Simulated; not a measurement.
# Calculated with an electronic-structure code: HfOs, settings compared

The input file (plane waves):

```yaml
crystal:
  lattice:
    - [3.24087196, 0.0, 3.24087196]
    - [0.0, 3.24087196, 0.0]
    - [3.24087196, 0.0, -3.24087196]
  atoms:
    - { symbol: Os, position: [0.0, 0.5, 0.5] }
    - { symbol: Os, position: [0.5, 0.5, 0.0] }
    - { symbol: Hf, position: [0.0, 0.0, 0.0] }
    - { symbol: Hf, position: [0.5, 0.0, 0.5] }
  symmetry: { tolerance: 0.0003 }
kpoints:
  mp_grid: { grid: [4, 6, 4], shift: [0, 0, 0] }
magnetization:
  spin_polarized: false
scf:
  occupations: { method: fermi_dirac }
hamiltonian:
  pseudopotentials: { kind: paw }
  xc: pbe
basis:
  ecutwfc: 420
output:
  forces: true
  stress: true
  eigenvalues: true
```

Launch command:

```bash
dft run input.yaml --threads 1 --pin off --max-ram 2560MiB --backend cpu --events-out ev --progress --plain --runs-dir out
```

Origin of the cell: a database entry, scaled a little.

The smearing width isn't typed, so it takes its default of 0.1 eV.

Output of this run (shortened):

```
Pseudopotentials: kind: paw
Pseudopotential: Os, paw, valence charge 16, recommended cutoff 420 eV (normal), Os.paw
Pseudopotential: Hf, paw, valence charge 26, recommended cutoff 420 eV (normal), Hf.paw
Functional definition: PBE
  exchange = pbe_x(kappa = kappa, mu = beta*pi^2/3)
  correlation = pbe_c(beta = beta)
Crystal: 4 atoms, lattice volume = 68.079 Å³
Basis set: ecut = 420 eV, 1347 PW (Γ), exchange–correlation on 64×48×64 points (8 copies of the dense FFT grid, shifted against one another)
Bands: 51, of which v1, the nominal top of the filled ones, is band 42 counted from 1 (41 counted from 0)
Symmetry: 32 space group operations
Space group: Pm-3m (ITA 221), of the structure as read, at distance tolerance 1.2e-3 Å
k-points: 24 of 96
[… 4 lines left out …]
Initial density: superposition of atomic densities (neutral atoms: chi_scale 0, normalization atom), corrected by the library's trained network
Functional: x = pbe(κ = 0.804, μ = 0.219515), c = pbe(β = 0.066725)
SCF iter   1: F=—  HF=-54214.429917 eV  Δρ=7.54e-3  dr2=7.65e-2
SCF iter   2: F=—  HF=-54214.422012 eV  Δρ=3.93e-3  dr2=2.13e-2
SCF iter   3: F=—  HF=-54214.419588 eV  Δρ=9.14e-4  dr2=8.33e-4
SCF iter   4: F=—  HF=-54214.418414 eV  Δρ=4.56e-4  dr2=1.37e-4
SCF iter   5: F=—  HF=-54214.418400 eV  Δρ=1.84e-4  dr2=1.49e-5
SCF iter   6: F=—  HF=-54214.418392 eV  Δρ=1.47e-5  dr2=1.06e-7
SCF iter   7: F=-54214.418392 eV  HF=-54214.418392 eV  Δρ=4.39e-6  dr2=8.21e-9
SCF 1 converged in 7 iterations: F = -54214.418392 eV  dr2 = 8.21e-9
SCF converged after 7 iterations
Free energy (F): -54214.418392 eV
Harris-Foulkes:  -54214.418392 eV  (|F-HF|=1.96e-9)
Internal energy: -54214.392625 eV  (E = F + TS)
E sigma→0 (E₀):  -54214.405508 eV
Entropy (-TS):   -0.025767 eV (-6.442 meV/atom)
Fermi energy:    23.929014 eV
--- Per-component energies (eV) ---
  E_band       = 88.102817
  E_kinetic    = 1977.486592
  E_local      = -11224.303326  (includes V_loc(G=0)·N_el)
  E_nonlocal   = -2490.544420
  E_hartree    = 5254.655385
  E_xc         = -1136.316009
  E_vxc        = -1103.973006  (∫ρ·V_xc dr)
  E_paw        = -31881.595252  (= ΣΔE_a)
  E_vpaw       = 2420.134823  (= ΣTr[D̂ρ^β])
  E_aug_tail   = -0.000090  (compensation charges beyond the density's cutoff)
  E_ewald      = -14713.775505
  E_smearing   = -0.025767  (= −TS)
  Σ components = -54214.418392   (vs F -54214.418392, Δ=0.00e0)
--- Forces (eV/Å), atoms counted from 1 ---
  atom   1  Os     0.000000    -0.000000    -0.000000
  atom   2  Os     0.000000    -0.000000    -0.000000
  atom   3  Hf     0.000000    -0.000000     0.000000
  atom   4  Hf     0.000000     0.000000    -0.000000
  max |Σ_I F_I| component: 0.0 eV/Å
--- Stress (GPa, compression-positive) ---
        4.376953      -0.000000      -0.000000
        0.000000       4.495999      -0.000000
        0.000000       0.000000       4.376953
  P = ⅓ Tr σ = 4.4166 GPa (44.166 kbar)
```

The same input was run again with these changes:

1. `scf.initial_density.chi_scale` default → 0.0; `scf.occupations.width` default → 0.05
2. `scf.convergence.dr2_threshold` default → 1.0e-09; `scf.eigensolver.kind` default → davidson
3. `scf.lower_state_search` default → "off"
4. `hamiltonian.dispersion` default → d3bj; `scf.n_extra_bands` default → 4

```csv
run,end,SCF iterations,P (GPa),max force component (eV/Å),moment (μB),ΔE(σ→0) (meV/atom)
base,converged,7,4.42,0.000,–,0
1,converged,8,4.42,0.000,–,-0.49
2,converged,9,4.42,0.000,–,0.00
3,converged,7,4.42,0.000,–,0.00
4,converged,8,-1.10,0.000,–,–
```

Energies are compared only where functional, datasets, charge and starting cell are the same.

Caveats of the base run: no moments, though an odd count or open d shells may carry them; no spin-orbit coupling, though heavy elements are present; the k mesh is coarse if the cell is a metal.

The base run took 6.2 s of wall time on 1 CPU thread(s) of a shared host, from the program's own first density.
